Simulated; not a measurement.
**Charge transition levels of the Cd on the In site in InP, term by term**

These are results of an electronic-structure code, DFT PBE, scalar-relativistic, plane waves, PAW, not measurements. Run with 420 eV cutoff, 2×2×2 k-mesh, shifted by half a step, Gaussian smearing of 0.02 eV, collinear spin in charge 0 alone.

Host crystal, relaxed:

```yaml
crystal:
  lattice:
    - [0.00000, 2.97989, 2.97989]
    - [2.97989, 0.00000, 2.97989]
    - [2.97989, 2.97989, 0.00000]
  atoms:
    - { symbol: In, position: [0.00000, 0.00000, 0.00000] }
    - { symbol: P, position: [0.25000, 0.25000, 0.25000] }
```

The Cd on the In site was set at (0.000, 0.000, 0.000) of the host cell, in a supercell of 32 sites (847 Å³), relaxed at fixed cell in each charge q. The host's Kohn–Sham gap is 0.44 eV and its static dielectric constant 15.1 (mean). For each charge: the supercell's free energy over the neutral one with q electrons exchanged at the valence band top, F(q) − F(0) + qE_v; the image-charge term; and the term that aligns the potential far from the defect with the host's.

| q | F(q) − F(0) + qE_v (eV) | image charge (eV) | alignment (eV) |
| --- | --- | --- | --- |
| +1 | 0.355 | 0.146 | -0.027 |
| 0 | 0.000 | 0.000 | 0.000 |
| -1 | -0.276 | 0.146 | -0.023 |

Q: Add the terms and find the levels between neighbouring charges, ε(q/q′) = [A(q′) − A(q)]/(q − q′), with and without the two corrections.

A: A(q): 0.474 eV for +1, 0.000 eV for 0, -0.154 eV for -1.
```csv
level,corrected (eV over E_v),uncorrected (eV)
(+1/0),-0.47,-0.35
(0/-1),-0.15,-0.28
```

As a check, a point charge in a simple cubic cell of this volume has q²αe²/(2εL) = 0.143 q² eV (e² = 14.40 eV Å, α = 2.837, L = 9.46 Å); the shape of the real cell can change it somewhat. The term grows as q², so it pushes donor levels down and acceptor levels up. The program doubts the alignment for q = +1, -1, so levels beside it are uncertain by about that term.

Q: Which of these charges is lowest with the Fermi level at the valence band top, at mid-gap and at the conduction band bottom?

A: The line A(q) + qE_F that lies lowest gives the charge: -1 at E_F = 0.00 eV, -1 at E_F = 0.22 eV, -1 at E_F = 0.44 eV. (+1/0) and (0/-1) fall outside this Kohn–Sham gap, so the change of charge isn't reached within it; the real gap is usually wider and may hold a localised level, while a level that comes from a carrier in the host's bands only marks the band edge and moves with it. In charge +1, 0 the cell has partly filled levels, from a carrier spread over the host's bands, a defect level that the small cell broadens into a band, or a degenerate defect level that the symmetric start can't split, so the levels beside it are doubtful. In charge +1 the extra carrier may sit in the host's bands, sampled away from their edge; a term of -0.63 eV would put the level beside it at that edge (it also undoes corrections that don't apply to a spread carrier) and isn't included above. In charge 0 the extra carrier may sit in the host's bands, sampled away from their edge; a term of -0.15 eV would put the level beside it at that edge (it also undoes corrections that don't apply to a spread carrier) and isn't included above. Charges beyond those computed could lie lower near the band edges.

Q: The neutral defect forms at 1.21 eV with atoms taken from and returned to the elements. What are the formation energies at those three Fermi levels, and what share of sites would hold the defect at 1200 K with E_F at mid-gap, if the host still stood at that temperature?

A: E_f = E_f(0) + A(q) + qE_F = 1.05, 0.83, 0.61 eV. In the dilute limit the share is exp(−E_f/k_BT) = exp(−0.833/0.1034) = 3.2×10⁻⁴, leaving out degeneracy and vibrational entropy. Both elements stand at their elemental potentials, a limit that the host or competing compounds often put out of reach. The small cell and the narrow Kohn–Sham gap leave errors of tenths of an eV or more, which change the share by orders of magnitude.

Run times: 7 of the runs behind this took 5.6 s to 2.2 min of wall time each (median 31 s), on 1 to 4 threads of Arm Neoverse V1 or Arm Neoverse V2 (where recorded). Of these: PBE single point, 11 s on 4 threads; PBE relaxation (3 runs), 48 s to 2.2 min each on 4 threads. Launch command of the longest: `dft run input.yaml --threads 4 --pin off --max-ram 6144MiB --backend cpu --events-out ev --progress --plain --runs-dir out`. Each time covers all that its run computed. Some machines were shared with other jobs. The program was a development build.
